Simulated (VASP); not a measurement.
The system is CSO.

```
CELL_PARAMETERS angstrom
3.29399 1.90179 2.02352
-3.29399 1.90179 2.02352
0.00000 -3.80357 2.02352
ATOMIC_POSITIONS crystal
S 0.54100 0.54100 0.54100
O 0.99149 0.99149 0.99149
C 0.79770 0.79770 0.79770
```

The cell comes from a database or a generator and needn't be the stable form of this composition.

Base run:

```yaml
Program: VASP 6.6.1
Functional: PBEsol
Potentials_or_basis: VASP PAW PBE potentials, release 64 (S, O, C)
Cutoff: 520 eV
k_mesh: 8 × 8 × 8
Occupations: gaussian, width 0.02 eV
Spin: no spin polarisation
```

Its results: band gap on the k mesh 4.91 eV, indirect (least direct gap 5.04 eV); pressure -0.4 GPa; largest force 0.199 eV/Å.

Task: The run is repeated on the same cell with these changes: functional from PBEsol to LDA; potentials or basis from VASP PAW PBE potentials, release 64 (S, O, C) to VASP PAW LDA potentials, release 64 (S, O, C). What comes out?

Result: Band gap on the k mesh 4.78 eV, indirect (least direct gap 4.92 eV); pressure -2.1 GPa; largest force 0.684 eV/Å.

Caveats: the standard files for N, O and F lose accuracy on very short bonds; the PAW data sets were made with another functional, which shifts forces and pressure a little (some runs).

Wall times with 3 atoms in the input: PBEsol band structure, 45 s; LDA band structure, 45 s. They ran on one MPI rank of Intel Xeon 6975P-C (Granite Rapids). Launch command: `mpirun -np 1 vasp_std > vasp.out`. This isn't a like-for-like benchmark. The hosts were shared with other jobs.
